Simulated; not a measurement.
# AlGaAs2 (R3m): equation of state

Aim: energy against volume of AlGaAs2 in PBE, for its equilibrium volume and stiffness.

All numbers are computed with an electronic-structure code; they aren't measurements. Logs are shortened: lines on timing, memory, paths and dates and some standing lists are left out, and cuts for length are marked.

## Step 1: Starting point

The structure is trigonal, space group R3m (No. 160). Conventional cell: a = 4.011 Å, b = 4.011 Å, c = 19.638 Å, α = 90.00°, β = 90.00°, γ = 120.00°. As (site symmetry 3m) has 3 Al at 2.45 Å and 1 Ga at 2.46 Å as nearest neighbours. As (site symmetry 3m) is surrounded by 1 Al at 2.46 Å and 3 Ga at 2.46 Å. Around Ga (site symmetry 3m) lie 4 As at 2.46 Å. Around Al (site symmetry 3m) lie 4 As at 2.45 to 2.46 Å.

The cell comes from a database or a generator and needn't be the stable form of this composition.

## Step 2: Single point, PBE, 21.44 Å³/atom (volume scaled by 0.94)

Contents of input.yaml:

```yaml
crystal:
  lattice:
    - [1.964718079, 1.1343305118, 6.4122514576]
    - [-1.964718079, 1.1343305118, 6.4122514576]
    - [0.0, -2.2686610237, 6.4122514576]
  atoms:
    - { symbol: As, position: [0.37473107, 0.37473107, 0.37473107] }
    - { symbol: As, position: [0.87515576, 0.87515576, 0.87515576] }
    - { symbol: Ga, position: [0.49987105, 0.49987105, 0.49987105] }
    - { symbol: Al, position: [0.00024112, 0.00024112, 0.00024112] }
hamiltonian:
  xc: pbe
  pseudopotentials: { kind: paw }
kpoints:
  mp_grid: { grid: [8, 8, 8] }
scf:
  occupations: { method: fermi_dirac, width: 0.05 }
output:
  forces: true
  stress: true
  eigenvalues: true
```

Potentials or basis: built-in PAW.

Launch:

```console
$ dft run input.yaml --threads 2 --pin off --max-ram 5120MiB --backend cpu --events-out ev --progress --plain --runs-dir out
```

The program printed:

```text
Warning: RAYON_NUM_THREADS=2 ignored (pool sized by the plan → 2); use --threads N
basis.fft_grid_basis auto: the FFT boxes are laid along the combinations [[1, 0, -1], [0, 1, -1], [0, 0, 1]] of the cell's own vectors, 3.929, 3.929 and 6.802 Å long. The dense box has 27×27×48 points. Along the cell's own vectors, as sized, it would have 48×48×48, 3.16 times as many. Of the 6 symmetry operations that the crystal satisfies within crystal.symmetry.tolerance (time reversal apart; of a slab, those that keep its plane) the dense box along the cell's own vectors carries 6, and the one as laid loses 4 of those. basis.fft_grid_basis: typed keeps the cell's own vectors: state it where this run's energies or levels are differenced outside the engine with another run's, or held beside a run that keeps those vectors.
Engine: dft, aarch64-unknown-linux-gnu
Pseudopotentials: kind: paw
Pseudopotential: As, paw, valence charge 15, recommended cutoff 420 eV (normal), As.paw
Pseudopotential: Ga, paw, valence charge 13, recommended cutoff 420 eV (normal), Ga.paw
Pseudopotential: Al, paw, valence charge 3, recommended cutoff 420 eV (normal), Al.paw
Functional definition: PBE
  parameter kappa = 0.804
  parameter beta = 0.06672455060314922
  exchange = pbe_x(kappa = kappa, mu = beta*pi^2/3)
  correlation = pbe_c(beta = beta)
Crystal: 4 atoms, lattice volume = 85.744 Å³
Basis set: ecut = 420 eV, 1701 PW (Γ), FFT grids on a1−a3, a2−a3, a3, exchange–correlation on 54×54×96 points (8 copies of the dense FFT grid, shifted against one another)
Bands: 28, of which v1, the nominal top of the filled ones, is band 23 counted from 1 (22 counted from 0)
Symmetry: 6 space group operations
Space group: R3m (ITA 160), of the structure as read, at distance tolerance 4.4e-5 Å
k-points: 65 of 512 (time reversal used)
Non-local potential: As, projectors of the file, l = 0: 2, l = 1: 2, l = 2: 3, l = 3: 1
Non-local potential: Ga, projectors of the file, l = 0: 2, l = 1: 2, l = 2: 3, l = 3: 1
Non-local potential: Al, projectors of the file, l = 0: 2, l = 1: 2, l = 2: 1
PAW form: soft (Blöchl's): semilocal exchange-correlation on the pseudo side does not see the compensation charge
PAW one-centre angular grid: As, 590 points (default); XC on 64 Gauss nodes
PAW one-centre angular grid: Ga, 590 points (default); XC on 64 Gauss nodes
PAW one-centre angular grid: Al, 110 points (default); XC on 64 Gauss nodes
Initial density: superposition of atomic densities (neutral atoms: chi_scale 0, normalization atom), corrected by the library's trained network
Initial wavefunctions: pseudopotential atomic-orbital guess
Functional: x = pbe(κ = 0.804, μ = 0.2195149727645171), c = pbe(β = 0.06672455060314922)
SCF iter   1: F=—  HF=-14034.274453 eV  |F-HF|=—  |Δ(HF+E_count)|=         —  Δρ=1.57e-3  dr2=4.33e-3  ethr=1.77e-3  ⟨swp⟩=6.3  Hψ=7981  notcnv=0
preconditioner: auto → Resta (q_TF=auto, 2.459 Å⁻¹)  ε∞=3.5  [insulator: Δε(μ)=1.221 eV  Ē_g=12.814 eV  σ=0.050 eV  W_gap=1.00  n_scr=22 (ndim 8)  ℏωp=20.4 eV  f_vac=0.027  D(μ)=0.00/eV (n_scr^D=0)  ε∞_Penn≈3.5]
SCF iter   2: F=—  HF=-14034.272293 eV  |F-HF|=—  |Δ(HF+E_count)|=   2.16e-3  Δρ=8.83e-4  dr2=1.06e-3  ethr=9.41e-6  ⟨swp⟩=2.0  Hψ=2862  notcnv=0
SCF iter   3: F=—  HF=-14034.272148 eV  |F-HF|=—  |Δ(HF+E_count)|=   1.44e-4  Δρ=4.50e-4  dr2=2.25e-4  ethr=2.31e-6  ⟨swp⟩=2.0  Hψ=2620  notcnv=0
SCF iter   4: F=—  HF=-14034.272072 eV  |F-HF|=—  |Δ(HF+E_count)|=   7.68e-5  Δρ=1.75e-4  dr2=3.10e-5  ethr=4.90e-7  ⟨swp⟩=2.0  Hψ=2620  notcnv=0
SCF iter   5: F=—  HF=-14034.272093 eV  |F-HF|=—  |Δ(HF+E_count)|=   2.11e-5  Δρ=5.43e-5  dr2=2.81e-6  ethr=6.73e-8  ⟨swp⟩=2.0  Hψ=3270  notcnv=0
SCF iter   6: F=—  HF=-14034.272094 eV  |F-HF|=—  |Δ(HF+E_count)|=   8.84e-7  Δρ=1.85e-5  dr2=3.62e-7  ethr=6.11e-9  ⟨swp⟩=2.0  Hψ=3270  notcnv=0
SCF iter   7: F=-14034.272093 eV  HF=-14034.272093 eV  |F-HF|=5.72e-8  |Δ(HF+E_count)|=   2.32e-7  Δρ=7.86e-6  dr2=3.70e-8  ethr=2.17e-10  ⟨swp⟩=7.9  Hψ=9035  notcnv=0
SCF 1 converged in 7 iterations: F = -14034.272093 eV  dr2 = 3.70e-8
SCF converged after 7 iterations
Free energy (F): -14034.272093 eV
Harris-Foulkes:  -14034.272093 eV  (|F-HF|=5.72e-8)
Internal energy: -14034.272093 eV  (E = F + TS)
E sigma→0 (E₀):  -14034.272093 eV
Entropy (-TS):   -0.000000 eV (-0.000 meV/atom)
Fermi energy:    8.607771 eV
--- Per-component energies (eV) ---
  E_band       = -557.928615
  E_kinetic    = 349.522932
  E_local      = -6263.104826  (includes V_loc(G=0)·N_el)
  E_nonlocal   = -905.476645
  E_hartree    = 3230.334364
  E_xc         = -269.150505
  E_vxc        = -248.035100  (∫ρ·V_xc dr)
  E_paw        = -6127.223947  (= ΣΔE_a)
  E_vpaw       = 48.487761  (= ΣTr[D̂ρ^β])
  E_aug_tail   = -0.000100  (compensation charges beyond the density's cutoff)
  E_ewald      = -4049.173367
  E_smearing   = -0.000000  (= −TS)
  E_closure    = 0.000000  (closes the sum)
  Σ components = -14034.272093   (vs F -14034.272093, Δ=0.00e0)
--- Forces (eV/Å), atoms counted from 1 ---
  atom   1  As    -0.00000000     0.00000000    -0.03966914
  atom   2  As     0.00000000    -0.00000000     0.03494515
  atom   3  Ga    -0.00000000    -0.00000000     0.00336977
  atom   4  Al    -0.00000000    -0.00000000     0.00136922
  max |Σ_I F_I| component: 1.50e-5 eV/Å
--- Stress (GPa, compression-positive) ---
        7.661524       0.000000       0.000000
        0.000000       7.661524      -0.000000
        0.000000      -0.000000       7.689534
  P = ⅓ Tr σ = 7.6709 GPa (76.709 kbar)
--- Band table (eV; the first three rows and the last of 65) ---
  k-point 0: bands = ["-26.9168", "-26.9168", "-26.8928", "-26.8898", "-26.8898", "-26.7631", "-26.7490", "-26.7490", "-26.7298", "-26.7298", "-6.7489", "-6.6849", "-6.6849", "-6.6079", "-6.6079", "-4.7109", "-2.9408", "1.5832", "6.8927", "6.8927", "7.9409", "7.9665", "7.9665", "9.2110", "10.2132", "12.0272", "12.0272", "12.0316"]
  k-point 1: bands = ["-26.9168", "-26.9165", "-26.8926", "-26.8899", "-26.8898", "-26.7629", "-26.7491", "-26.7490", "-26.7298", "-26.7295", "-6.7496", "-6.6906", "-6.6800", "-6.6106", "-6.6075", "-4.5433", "-2.8374", "1.7121", "5.7817", "6.5315", "6.6912", "7.5803", "7.6713", "10.3240", "11.0605", "11.7670", "12.4260", "12.5892"]
  k-point 2: bands = ["-26.9168", "-26.9159", "-26.8923", "-26.8901", "-26.8898", "-26.7626", "-26.7494", "-26.7490", "-26.7298", "-26.7289", "-6.7592", "-6.6953", "-6.6691", "-6.6166", "-6.6056", "-4.0661", "-2.5817", "1.9667", "4.3263", "4.7046", "6.3011", "6.8770", "6.9068", "10.5573", "11.0976", "11.9290", "13.6148", "13.6542"]
  k-point 64: bands = ["-26.9168", "-26.9168", "-26.8928", "-26.8898", "-26.8898", "-26.7631", "-26.7490", "-26.7490", "-26.7298", "-26.7298", "-6.7517", "-6.6849", "-6.6849", "-6.6078", "-6.6078", "-4.1866", "-3.8328", "3.7924", "4.4137", "7.1782", "7.1782", "7.4961", "7.4961", "9.8417", "10.5467", "12.7016", "12.7016", "12.8769"]
```

Wall time 6.5 s (2 threads of Arm Neoverse V2, shared host); peak memory 0.41 GiB.

What came out:

- Free energy: -14034.2721 eV
- Pressure: 7.7 GPa
- Largest force: 0.040 eV/Å
- Band gap on the k mesh: 1.24 eV, direct

## Step 3: Single point, PBE, 21.89 Å³/atom (volume scaled by 0.96)

input.yaml, as its differences from that of step 2:

```diff
@@ -2,5 +2,5 @@
   lattice:
-    - [1.964718079, 1.1343305118, 6.4122514576]
-    - [-1.964718079, 1.1343305118, 6.4122514576]
-    - [0.0, -2.2686610237, 6.4122514576]
+    - [1.9785545777, 1.142319018, 6.4574096458]
+    - [-1.9785545777, 1.142319018, 6.4574096458]
+    - [0.0, -2.2846380361, 6.4574096458]
   atoms:
```

Potentials or basis: built-in PAW.

Launch:

```console
$ dft run input.yaml --threads 2 --pin off --max-ram 5120MiB --backend cpu --events-out ev --progress --plain --runs-dir out
```

Run time: 6.5 s. Hardware: 2 threads of Arm Neoverse V2, shared host; peak memory 0.41 GiB.

It converged, with:

- Free energy: -14034.3481 eV
- Pressure: 5.7 GPa
- Largest force: 0.040 eV/Å
- Band gap on the k mesh: 1.12 eV, direct

## Step 4: Single point, PBE, 22.35 Å³/atom (volume scaled by 0.98)

input.yaml, as its differences from that of step 3:

```diff
@@ -2,5 +2,5 @@
   lattice:
-    - [1.9785545777, 1.142319018, 6.4574096458]
-    - [-1.9785545777, 1.142319018, 6.4574096458]
-    - [0.0, -2.2846380361, 6.4574096458]
+    - [1.9922002129, 1.1501973292, 6.5019449128]
+    - [-1.9922002129, 1.1501973292, 6.5019449128]
+    - [0.0, -2.3003946584, 6.5019449128]
   atoms:
```

Launch:

```console
$ dft run input.yaml --threads 2 --pin off --max-ram 5120MiB --backend cpu --events-out ev --progress --plain --runs-dir out
```

It took 6.6 s on 2 threads of Arm Neoverse V2, shared host; peak memory 0.41 GiB.

It converged, with:

* Free energy: -14034.4031 eV
* Pressure: 4.0 GPa
* Largest force: 0.041 eV/Å
* Band gap on the k mesh: 1.00 eV, direct

## Step 5: Single point, PBE, 22.80 Å³/atom

input.yaml, as its differences from that of step 4:

```diff
@@ -2,5 +2,5 @@
   lattice:
-    - [1.9922002129, 1.1501973292, 6.5019449128]
-    - [-1.9922002129, 1.1501973292, 6.5019449128]
-    - [0.0, -2.3003946584, 6.5019449128]
+    - [2.0056614335, 1.1579691685, 6.5458783057]
+    - [-2.0056614335, 1.1579691685, 6.5458783057]
+    - [0.0, -2.3159383371, 6.5458783057]
   atoms:
@@ -21 +21,5 @@
   eigenvalues: true
+  write_density: true
+  write_potential: true
+  elf: true
+  volumetric_format: npy
```

Launch:

```console
$ dft run input.yaml --threads 2 --pin off --max-ram 5120MiB --backend cpu --events-out ev --progress --plain --runs-dir out
```

Run time: 9.9 s. Hardware: 2 threads of Arm Neoverse V2, shared host; peak memory 0.43 GiB.

Results (log left out):

| Item | Value |
| --- | --- |
| Free energy | -14034.4392 eV |
| Pressure | 2.4 GPa |
| Largest force | 0.043 eV/Å |
| Band gap on the k mesh | 0.89 eV, direct |

## Step 6: Single point, PBE, 23.26 Å³/atom (volume scaled by 1.02)

input.yaml, as its differences from that of step 5:

```diff
@@ -2,5 +2,5 @@
   lattice:
-    - [2.0056614335, 1.1579691685, 6.5458783057]
-    - [-2.0056614335, 1.1579691685, 6.5458783057]
-    - [0.0, -2.3159383371, 6.5458783057]
+    - [2.0189443466, 1.165638062, 6.5892297565]
+    - [-2.0189443466, 1.165638062, 6.5892297565]
+    - [0.0, -2.3312761241, 6.5892297565]
   atoms:
@@ -21,5 +21 @@
   eigenvalues: true
-  write_density: true
-  write_potential: true
-  elf: true
-  volumetric_format: npy
```

Potentials or basis: built-in PAW.

Launch:

```console
$ dft run input.yaml --threads 2 --pin off --max-ram 5120MiB --backend cpu --events-out ev --progress --plain --runs-dir out
```

Run time: 6.8 s. Hardware: 2 threads of Arm Neoverse V2, shared host; peak memory 0.41 GiB.

It converged, with:

```yaml
Free_energy: -14034.4582 eV
Pressure: 1.0 GPa
Largest_force: 0.045 eV/Å
Band_gap_on_the_k_mesh: 0.77 eV, direct
```

## Step 7: Single point, PBE, 23.72 Å³/atom (volume scaled by 1.04)

input.yaml, as its differences from that of step 6:

```diff
@@ -2,5 +2,5 @@
   lattice:
-    - [2.0189443466, 1.165638062, 6.5892297565]
-    - [-2.0189443466, 1.165638062, 6.5892297565]
-    - [0.0, -2.3312761241, 6.5892297565]
+    - [2.0320547422, 1.1732073524, 6.6320181617]
+    - [-2.0320547422, 1.1732073524, 6.6320181617]
+    - [0.0, -2.3464147049, 6.6320181617]
   atoms:
```

Launch:

```console
$ dft run input.yaml --threads 2 --pin off --max-ram 5120MiB --backend cpu --events-out ev --progress --plain --runs-dir out
```

Run time: 8.4 s. Hardware: 2 threads of Arm Neoverse V2, shared host; peak memory 0.43 GiB.

The run converged. Its results:

- Free energy: -14034.4619 eV
- Pressure: -0.3 GPa
- Largest force: 0.048 eV/Å
- Band gap on the k mesh: 0.65 eV, direct

## Step 8: Single point, PBE, 24.17 Å³/atom (volume scaled by 1.06)

input.yaml, as its differences from that of step 7:

```diff
@@ -2,5 +2,5 @@
   lattice:
-    - [2.0320547422, 1.1732073524, 6.6320181617]
-    - [-2.0320547422, 1.1732073524, 6.6320181617]
-    - [0.0, -2.3464147049, 6.6320181617]
+    - [2.044998115, 1.1806802122, 6.6742614545]
+    - [-2.044998115, 1.1806802122, 6.6742614545]
+    - [0.0, -2.3613604244, 6.6742614545]
   atoms:
@@ -21 +21,5 @@
   eigenvalues: true
+  write_density: true
+  write_potential: true
+  elf: true
+  volumetric_format: npy
```

Launch:

```console
$ dft run input.yaml --threads 2 --pin off --max-ram 5120MiB --backend cpu --events-out ev --progress --plain --runs-dir out
```

Run time: 10 s. Hardware: 2 threads of Arm Neoverse V2, shared host; peak memory 0.44 GiB.

Results (log left out):

- Free energy: -14034.4518 eV
- Pressure: -1.4 GPa
- Largest force: 0.050 eV/Å
- Band gap on the k mesh: 0.54 eV, direct

## Step 9: Equation of state, PBE

Potentials or basis: built-in PAW.

This step only gathers the single runs of the series.

What came out:

```yaml
Equilibrium_volume: 23.60 Å³/atom
Bulk_modulus_at_fixed_shape_and_positions: 64 GPa
Pressure_derivative_of_the_bulk_modulus: 4.5
```

Energy against volume, from the lowest point:
| volume (Å³/atom) | energy (meV/atom) |
| --- | --- |
| 21.436 | 47.45 |
| 21.892 | 28.43 |
| 22.348 | 14.69 |
| 22.804 | 5.68 |
| 23.260 | 0.93 |
| 23.716 | 0.00 |
| 24.172 | 2.51 |

Caveat: the cell was scaled at fixed shape and fractional positions, which overstates the stiffness of a crystal with free parameters, most of all of layers and chains.
